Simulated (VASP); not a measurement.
# InAs (P6_3mc) in VASP: notebook, part 2 of 2

VASP 6.6.1.

## Step 4: Relaxation of cell and atoms, PBE

INCAR reads:

```
PREC     = Accurate       # precision mode
ENCUT    = 680            # plane-wave cutoff, eV
EDIFF    = 1E-7           # SCF threshold, eV
ISMEAR   = -1             # smearing method
SIGMA    = 0.05           # smearing width, eV
LREAL    = False          # projectors in reciprocal space
LASPH    = True           # aspherical terms in the spheres
NELM     = 80             # most SCF steps
ALGO     = Normal         # electronic algorithm
ISIF     = 3              # what is computed and relaxed
LWAVE    = False          # write WAVECAR
LCHARG   = False          # write CHGCAR
GGA      = PE             # functional
IBRION   = 2              # ionic algorithm
NSW      = 40             # ionic steps
EDIFFG   = -0.01          # ionic threshold
```

KPOINTS reads:

```
regular mesh
0
Gamma
  7 7 4
```

POSCAR reads:

```
InAs
1.0
    4.3113997005      0.0000000000      0.0000000000
   -2.1556998503      3.7337816665      0.0000000000
    0.0000000000      0.0000000000      7.0887855800
In As
2 2
Direct
    0.3333333333      0.6666666667      0.0005881400
    0.6666666667      0.3333333333      0.5005881400
    0.3333333333      0.6666666667      0.3749118600
    0.6666666667      0.3333333333      0.8749118600
```

Potentials or basis: VASP PAW PBE potentials, release 64 (In_d_GW, As_GW).

Run with:

```console
$ cat potpaw_PBE.64/In_d_GW/POTCAR potpaw_PBE.64/As_GW/POTCAR > POTCAR
$ mpirun -np 1 vasp_std > vasp.out
```

OUTCAR:

```text
PREC = Accurate
   ENCUT = 680
   EDIFF = 1E-7
   ISMEAR = -1
   LREAL = False
   LASPH = True
   NELM = 80
   ISIF = 3
   GGA = PE
   IBRION = 2
   NSW = 40
   EDIFFG = -0.01

 ion  position               nearest neighbor table
   1  0.333  0.667  0.001-   4 2.64   4 2.64   4 2.64   3 2.65
   2  0.667  0.333  0.501-   3 2.64   3 2.64   3 2.64   4 2.65
   3  0.333  0.667  0.375-   2 2.64   2 2.64   2 2.64   1 2.65
   4  0.667  0.333  0.875-   1 2.64   1 2.64   1 2.64   2 2.65

  LATTYP: Found a hexagonal cell.
 ALAT       =     4.3113997005
 C/A-ratio  =     1.6441958697

  Lattice vectors:

 A1 = (   4.3113997005,   0.0000000000,   0.0000000000)
 A2 = (  -2.1556998503,   3.7337816665,   0.0000000000)
 A3 = (   0.0000000000,   0.0000000000,   7.0887855800)

[... 188 lines left out ...]
  -------------------------------------------------------------------------------------
  Total        1.4098572      1.4098572      1.3575947     -0.0000000     -0.0000000      0.0000000
  in kB       19.7945976     19.7945976     19.0608245     -0.0000000     -0.0000000      0.0000000
  external PRESSURE =      19.5500066 kB  Pullay stress =       0.0000000 kB
[... 63 lines left out ...]
--------------------------------------- Ionic step        3  -------------------------------------------

 number of electron      36.0000004 magnetization

 Free energy of the ion-electron system (eV)
  ---------------------------------------------------
  ext. energy  EPLUGINS =         0.00000000
  ---------------------------------------------------
  free energy    TOTEN  =       -15.42196417 eV

  energy without entropy =      -15.42070996  energy(sigma->0) =      -15.42133706

 E-fermi :   2.9722     XC(G=0):  -8.7996

 val. band max:        2.9477625090   @ k =   0.0000   0.0000   0.0000
 cond. band min:       3.5485585568   @ k =   0.0000   0.0000   0.0000
 fundamental gap:      0.6007960478
 Fermi energy:         2.9721909656

 k-point     1 :       0.0000    0.0000    0.0000
  band No.  band energies     occupation
      1     -11.4782      2.00000
      2     -11.3858      2.00000
      3     -11.3820      2.00000
      4     -11.3820      2.00000
      5     -11.3665      2.00000
      6     -11.3665      2.00000
[... 620 lines left out ...]
  FREE ENERGIE OF THE ION-ELECTRON SYSTEM (eV)
  ---------------------------------------------------
  free  energy   TOTEN  =       -15.4219641679 eV

  energy  without entropy=      -15.4207099605  energy(sigma->0) =      -15.42133706

 reached required accuracy - stopping structural energy minimisation
```

OSZICAR:

```text
N       E                     dE             d eps       ncg     rms          rms(c)
DAV:   1     0.423604635876E+03    0.42360E+03   -0.15935E+04  1192   0.725E+03
DAV:   2     0.904691284114E+02   -0.33314E+03   -0.32209E+03  1784   0.108E+03
DAV:   3    -0.283044875075E+01   -0.93300E+02   -0.91291E+02  1986   0.553E+02
[... 35 lines left out ...]
DAV:   6    -0.154219603386E+02    0.89875E-05   -0.61416E-05  2104   0.180E-01    0.120E-02
DAV:   7    -0.154219629849E+02   -0.26464E-05   -0.11485E-05  1960   0.112E-01    0.948E-03
DAV:   8    -0.154219646211E+02   -0.16362E-05   -0.14335E-06  1414   0.198E-02    0.689E-04
DAV:   9    -0.154219642194E+02    0.40168E-06   -0.72802E-08   960   0.131E-02    0.327E-04
DAV:  10    -0.154219641679E+02    0.51494E-07   -0.40881E-08   930   0.923E-03
   3 F= -.15421964E+02 E0= -.15421337E+02  d E =-.250529E-01
```

Wall time 2.7 min (1 thread of Intel Xeon 6975P-C (Granite Rapids), shared host); peak memory 0.38 GiB.

Results:

| Quantity | Value |
| --- | --- |
| Free energy | -15.4220 eV |
| Relaxed volume | 29.59 Å³/atom |
| Relaxed cell | a = 4.365 Å, b = 4.365 Å, c = 7.174 Å, α = 90.00°, β = 90.00°, γ = 120.00° |
| Space group after relaxing (to 0.05 Å) | P6_3mc (No. 186) |
| Energy gained by relaxing | 6.3 meV/atom |
| Ionic steps | 3 |
| Pressure after relaxing | 0.0 GPa |
| Largest force after relaxing | 0.008 eV/Å |
| Band gap on the k mesh | none (metal or under the smearing width) |

Forces on the atoms (eV/Å):
```
In   0.000  0.000 -0.008
In   0.000  0.000 -0.008
As   0.000  0.000  0.008
As   0.000  0.000  0.008
```

Step by step:
```csv
step,energy change (eV),largest force (eV/Å),pressure (GPa),volume (Å³)
1,0.0000,0.0088,1.96,114.11
2,-0.0219,0.0128,-0.62,119.96
3,-0.0251,0.0077,0.00,118.37
```

Final structure:
```
CELL_PARAMETERS angstrom
4.36496 0.00000 0.00000
-2.18248 3.78016 0.00000
0.00000 0.00000 7.17358
ATOMIC_POSITIONS crystal
In 0.33333 0.66667 0.00063
In 0.66667 0.33333 0.50063
As 0.33333 0.66667 0.37487
As 0.66667 0.33333 0.87487
```

Caveat: this crystal is a semiconductor, whose small gap the functional closes, so the metal is an error of the method.

## Step 5: Relaxation of cell and atoms, PBE

INCAR reads:

```
SYSTEM = InAs
PREC = Accurate
ENCUT = 630
EDIFF = 1E-7
ISMEAR = -1
SIGMA = 0.05
LREAL = .FALSE.
LASPH = .TRUE.
NELM = 60
ALGO = Normal
ISIF = 3
LWAVE = .FALSE.
LCHARG = .FALSE.
GGA = PE
IBRION = 2
NSW = 40
EDIFFG = -0.01
```

KPOINTS reads:

```
Automatic mesh
0
G
  7 7 4
  0 0 0
```

POSCAR is that of step 4.

Potentials or basis: VASP PAW PBE potentials, release 64 (In_d_GW, As_GW).

Run with:

```console
$ cat potpaw_PBE.64/In_d_GW/POTCAR potpaw_PBE.64/As_GW/POTCAR > POTCAR
$ mpirun -np 1 vasp_std > vasp.out
```

OUTCAR:

```text
SYSTEM = InAs
   PREC = Accurate
   ENCUT = 630
   EDIFF = 1E-7
   ISMEAR = -1
   LREAL = .FALSE.
   LASPH = .TRUE.
   NELM = 60
   ISIF = 3
   GGA = PE
   IBRION = 2
   NSW = 40
   EDIFFG = -0.01

 ion  position               nearest neighbor table
   1  0.333  0.667  0.001-   4 2.64   4 2.64   4 2.64   3 2.65
   2  0.667  0.333  0.501-   3 2.64   3 2.64   3 2.64   4 2.65
   3  0.333  0.667  0.375-   2 2.64   2 2.64   2 2.64   1 2.65
   4  0.667  0.333  0.875-   1 2.64   1 2.64   1 2.64   2 2.65

  LATTYP: Found a hexagonal cell.
 ALAT       =     4.3113997005
 C/A-ratio  =     1.6441958697

  Lattice vectors:

 A1 = (   4.3113997005,   0.0000000000,   0.0000000000)
 A2 = (  -2.1556998503,   3.7337816665,   0.0000000000)
 A3 = (   0.0000000000,   0.0000000000,   7.0887855800)

Analysis of symmetry for initial positions (statically):
=====================================================================
 Subroutine PRICEL returns:
 Original cell was already a primitive cell.

 Routine SETGRP: Setting up the symmetry group for a
 hexagonal supercell.

 Subroutine GETGRP returns: Found 12 space group operations
 (whereof  6 operations were pure point group operations)
 out of a pool of 24 trial point group operations.

The static configuration has the point symmetry C_3v.
 The point group associated with its full space group is C_6v.

Analysis of symmetry for dynamics (positions and initial velocities):
=====================================================================
 Subroutine PRICEL returns:
 Original cell was already a primitive cell.

 Routine SETGRP: Setting up the symmetry group for a
 hexagonal supercell.

 Subroutine GETGRP returns: Found 12 space group operations
 (whereof  6 operations were pure point group operations)
 out of a pool of 24 trial point group operations.

The dynamic configuration has the point symmetry C_3v.
 The point group associated with its full space group is C_6v.

 Subroutine INISYM returns: Found 12 space group operations
 (whereof  6 operations are pure point group operations),
 and found     1 'primitive' translations

----------------------------------------------------------------------------------------

                                     Primitive cell

  volume of cell :     114.1140

  direct lattice vectors                    reciprocal lattice vectors
     4.311399700  0.000000000  0.000000000     0.231943236  0.133912490  0.000000000
    -2.155699850  3.733781667  0.000000000     0.000000000  0.267824980  0.000000000
     0.000000000  0.000000000  7.088785580     0.000000000  0.000000000  0.141067887

  length of vectors
     4.311399700  4.311399701  7.088785580     0.267824980  0.267824980  0.141067887

  position of ions in fractional coordinates (direct lattice)
     0.333333333  0.666666667  0.000588140
     0.666666667  0.333333333  0.500588140
     0.333333333  0.666666667  0.374911860
     0.666666667  0.333333333  0.874911860

  ion indices of the primitive-cell ions
   primitive index   ion index
                 1           1
                 2           2
                 3           3
                 4           4

----------------------------------------------------------------------------------------

 KPOINTS: Automatic mesh

Automatic generation of k-mesh.
 Grid dimensions read from file:
 generate k-points for:    7    7    4

 Generating k-lattice:

  Cartesian coordinates                     Fractional coordinates (reciprocal lattice)
     0.033134748  0.019130356  0.000000000     0.142857143 -0.000000000  0.000000000
     0.000000000  0.038260711  0.000000000     0.000000000  0.142857143  0.000000000
     0.000000000  0.000000000  0.035266972     0.000000000  0.000000000  0.250000000

  Length of vectors
     0.038260711  0.038260711  0.035266972

  Shift w.r.t. Gamma in fractional coordinates (k-lattice)
     0.000000000  0.000000000  0.000000000

 Subroutine IBZKPT returns following result:
 ===========================================

 Found     24 irreducible k-points:

 Following reciprocal coordinates:
            Coordinates               Weight
  0.000000  0.000000  0.000000      1.000000
  0.142857 -0.000000  0.000000      6.000000
  0.285714 -0.000000  0.000000      6.000000
  0.428571  0.000000  0.000000      6.000000
  0.142857  0.142857  0.000000      6.000000
  0.285714  0.142857  0.000000     12.000000
[... 16 lines left out ...]
  0.428571  0.142857  0.500000      6.000000
  0.285714  0.285714  0.500000      6.000000
   k-points           NKPTS =     24   k-points in BZ     NKDIM =     24   number of bands    NBANDS=     22
   number of dos      NEDOS =    301   number of ions     NIONS =      4
   total plane-waves  NPLWV =  77760
   dimension x,y,z NGX =    36 NGY =   36 NGZ =   60
   dimension x,y,z NGXF=    72 NGYF=   72 NGZF=  120
   ions per type =               2   2
   NGX,Y,Z   is equivalent  to a cutoff of  13.88, 13.88, 14.07 a.u.
   NGXF,Y,Z  is equivalent  to a cutoff of  27.76, 27.76, 28.14 a.u.
 SYSTEM =  InAs
   PREC   = accura    normal or accurate (medium, high low for compatibility)
   ISTART =      0    job   : 0-new  1-cont  2-samecut
   ICHARG =      2    charge: 1-file 2-atom 10-const
   ISPIN  =      1    spin polarized calculation?
   LNONCOLLINEAR =      F non collinear calculations
   LSORBIT =      F    spin-orbit coupling
   LASPH  =      T    aspherical Exc in radial PAW
   ENCUT  =  630.0 eV  46.30 Ry    6.80 a.u.   8.82  8.82 14.51*2*pi/ulx,y,z
   NELM   =     60;   NELMIN=  2; NELMDL= -5     # of ELM steps
   EDIFF  = 0.1E-06   stopping-criterion for ELM
   LREAL  =      F    real-space projection
   EDIFFG = -.1E-01   stopping-criterion for IOM
   NSW    =     40    number of steps for IOM
   IBRION =      2    ionic relax: 0-MD 1-quasi-New 2-CG
   NFREE  =      1    steps in history (QN), initial steepest desc. (CG)
   ISIF   =      3    stress and relaxation
   ISYM   =      2    0-nonsym 1-usesym 2-fastsym
   POTIM  = 0.5000    time-step for ionic-motion
   TEBEG  =    0.0;   TEEND  =   0.0 temperature during run
   PSTRESS=    0.0 pullay stress
   NELECT =      36.0000    total number of electrons
   NUPDOWN=      -1.0000    fix difference up-down
   EMIN   =  10.00;   EMAX   =-10.00  energy-range for DOS
   EFERMI =   0.00;   METHOD = LEGACY
   ISMEAR =    -1;   SIGMA  =   0.05  broadening in eV -4-tet -1-fermi 0-gaus
   EFERMI_NEDOS =   21; number of points for ismear=-14 and -15
   IALGO  =     38    algorithm
   IMIX   =      4    mixing-type and parameters
     AMIX     =   0.40;   BMIX     =  1.00
     AMIX_MAG =   1.60;   BMIX_MAG =  1.00
  volume/ion in A,a.u.               =      28.53       192.52
  Fermi-wavevector in a.u.,A,eV,Ry     =   1.114455  2.106015 16.898580  1.242011
  Thomas-Fermi vector in A             =   2.251050
   LORBIT       =      0    0 simple, 1 ext, 2 COOP (PROOUT), +10 PAW based schemes
   GGA     = PE    functional components
   LHFCALC =     F    Hartree Fock is set to
   AEXX    =    0.0000 exact exchange contribution
   IVDW    =     0    specifies the selected vdW correction
   LEPSILON=     F    determine dielectric tensor
   LRPA    =     F    only Hartree local field effects (RPA)
 conjugate gradient relaxation of ions
 non-spin polarized calculation
  energy-cutoff  :      630.00
  volume of cell :      114.11
 maximum number of plane-waves:      4121
 NGX is ok and might be reduce to    36
   NGX = 17   NGY = 17   NGZ = 29

--------------------------------------- Ionic step        1  -------------------------------------------

 number of electron      35.9999995 magnetization

 Free energy of the ion-electron system (eV)
  ---------------------------------------------------
  ext. energy  EPLUGINS =         0.00000000
  ---------------------------------------------------
  free energy    TOTEN  =       -15.39659162 eV

  energy without entropy =      -15.39538517  energy(sigma->0) =      -15.39598839

------------------------ aborting loop because EDIFF is reached ----------------------------------------

  FORCE on cell =-STRESS in cart. coord.  units (eV):
  Direction    XX          YY          ZZ          XY          YZ          ZX
  --------------------------------------------------------------------------------------
  -------------------------------------------------------------------------------------
  Total        1.3983825      1.3983825      1.3458922     -0.0000000     -0.0000000     -0.0000000
  in kB       19.6334910     19.6334910     18.8965191     -0.0000000     -0.0000000     -0.0000000
  external PRESSURE =      19.3878337 kB  Pullay stress =       0.0000000 kB
[... 61 lines left out ...]
  energy  without entropy=      -15.4169028172  energy(sigma->0) =      -15.41753938

--------------------------------------- Ionic step        3  -------------------------------------------

 number of electron      36.0000003 magnetization

 Free energy of the ion-electron system (eV)
  ---------------------------------------------------
  ext. energy  EPLUGINS =         0.00000000
  ---------------------------------------------------
  free energy    TOTEN  =       -15.42125674 eV

  energy without entropy =      -15.42000293  energy(sigma->0) =      -15.42062983

 E-fermi :   2.9745     XC(G=0):  -8.8008

 val. band max:        2.9501238742   @ k =   0.0000   0.0000   0.0000
 cond. band min:       3.5513752912   @ k =   0.0000   0.0000   0.0000
 fundamental gap:      0.6012514170
 Fermi energy:         2.9745328519

 k-point     1 :       0.0000    0.0000    0.0000
  band No.  band energies     occupation
      1     -11.4764      2.00000
      2     -11.3840      2.00000
      3     -11.3801      2.00000
      4     -11.3801      2.00000
      5     -11.3646      2.00000
      6     -11.3646      2.00000
[... 620 lines left out ...]
  FREE ENERGIE OF THE ION-ELECTRON SYSTEM (eV)
  ---------------------------------------------------
  free  energy   TOTEN  =       -15.4212567366 eV

  energy  without entropy=      -15.4200029314  energy(sigma->0) =      -15.42062983

 reached required accuracy - stopping structural energy minimisation
```

It took 2.1 min on 1 thread of Intel Xeon 6975P-C (Granite Rapids), shared host; peak memory 0.34 GiB.

Results:

```
Free energy                            : -15.4213 eV
Relaxed volume                         : 29.58 Å³/atom
Relaxed cell                           : a = 4.365 Å, b = 4.365 Å, c = 7.173 Å, α = 90.00°, β = 90.00°, γ = 120.00°
Space group after relaxing (to 0.05 Å) : P6_3mc (No. 186)
Energy gained by relaxing              : 6.2 meV/atom
Ionic steps                            : 3
Pressure after relaxing                : 0.0 GPa
Largest force after relaxing           : 0.008 eV/Å
Band gap on the k mesh                 : none (metal or under the smearing width)
```

Forces in eV/Å, atoms in the order of the input:
```
In   0.000  0.000 -0.008
In   0.000  0.000 -0.008
As   0.000  0.000  0.008
As   0.000  0.000  0.008
```

Step by step:
```tsv
step	energy change (eV)	largest force (eV/Å)	pressure (GPa)	volume (Å³)
1	0.0000	0.0087	1.94	114.11
2	-0.0216	0.0123	-0.63	119.91
3	-0.0247	0.0077	0.00	118.33
```

Final structure:
```xyz
4
Lattice="4.3646 0.0000 0.0000 -2.1823 3.7798 0.0000 0.0000 0.0000 7.1729" Properties=species:S:1:pos:R:3 pbc="T T T"
In    0.0000    2.5199    0.0045
In    2.1823    1.2599    3.5910
As    0.0000    2.5199    2.6889
As    2.1823    1.2599    6.2753
```

Caveat: this crystal is a semiconductor, whose small gap the functional closes, so the metal is an error of the method.

## Step 6: Single point, PBE

INCAR reads:

```
  ALGO = Normal
  EDIFF = 1E-6
  ENCUT = 520
  GGA = PE
  ISIF = 2
  ISMEAR = 0
  LASPH = T
  LCHARG = F
  LREAL = F
  LWAVE = F
  NBANDS = 26
  NELM = 60
  PREC = Accurate
  SIGMA = 0.012
```

KPOINTS reads:

```
k-points
0
Gamma
  7 7 4
```

POSCAR is that of step 5.

Potentials or basis: VASP PAW PBE potentials, release 64 (In_d, As).

Run with:

```console
$ cat potpaw_PBE.64/In_d/POTCAR potpaw_PBE.64/As/POTCAR > POTCAR
$ mpirun -np 1 vasp_std > vasp.out
```

Wall time 45 s (1 thread of AMD EPYC 9R14 (Zen 4), shared host); peak memory 0.21 GiB.

It converged, with:

| Item | Value |
| --- | --- |
| Free energy | -15.3707 eV |
| Pressure | 2.0 GPa |
| Largest force | 0.010 eV/Å |
| Band gap on the k mesh | none (metal or under the smearing width) |

Forces on the atoms (eV/Å):
```
In   0.000  0.000  0.010
In   0.000  0.000  0.010
As   0.000  0.000 -0.010
As   0.000  0.000 -0.010
```

Levels at points of the mesh, in eV from the Fermi level:
| k point | band 15 | band 16 | band 17 | band 18 | band 19 | band 20 | band 21 | band 22 |
| --- | --- | --- | --- | --- | --- | --- | --- | --- |
| (0.00, 0.00, 0.00) | -1.01 | -0.35 | -0.09 | 0.00 | 0.00 | 0.67 | 3.74 | 3.74 |
| (0.00, 0.00, 0.50) | -0.56 | -0.56 | -0.56 | -0.56 | 1.21 | 1.21 | 4.37 | 4.37 |

Caveat: this crystal is a semiconductor, whose small gap the functional closes, so the metal is an error of the method.

## Step 7: For comparison

An earlier run on the cell as given: functional PBE; potentials or basis VASP PAW PBE potentials, release 64 (In_d, As); cutoff 520 eV; k mesh 7 × 7 × 4; occupations fermi-dirac, width 0.05 eV; no spin polarisation.

- Pressure: 2.0 GPa
- Largest force: 0.009 eV/Å
- Band gap on the k mesh: none (metal or under the smearing width)

## Step 8: Summary

```csv
task,potentials or basis,cell,cutoff (eV),smearing,gap on the mesh (eV),pressure (GPa),relaxed volume (Å³/atom),largest force (eV/Å)
relaxation of cell and atoms,"VASP PAW PBE potentials, release 64 (In, As)",relaxed,580,fermi-dirac 0.05 eV,none,0.0,29.95,-
relaxation of cell and atoms,"VASP PAW PBE potentials, release 64 (In_d, As)",relaxed,600,fermi-dirac 0.05 eV,none,0.0,29.64,-
relaxation of cell and atoms,"VASP PAW PBE potentials, release 64 (In_d_GW, As_GW)",relaxed,680,fermi-dirac 0.05 eV,none,0.0,29.59,0.01
relaxation of cell and atoms,"VASP PAW PBE potentials, release 64 (In_d_GW, As_GW)",relaxed,630,fermi-dirac 0.05 eV,none,0.0,29.58,0.01
single point,"VASP PAW PBE potentials, release 64 (In_d, As)",as given,520,gaussian 0.012 eV,none,2.0,-,0.01
single point,"VASP PAW PBE potentials, release 64 (In_d, As)",as given,520,fermi-dirac 0.05 eV,none,2.0,-,0.01
```

Alike in all rows: level PBE; no spin polarisation; k mesh 7 × 7 × 4.

Caveats: this crystal is a semiconductor, whose small gap the functional closes, so the metal is an error of the method.

Absolute energies hang on the potentials; compare differences alone.
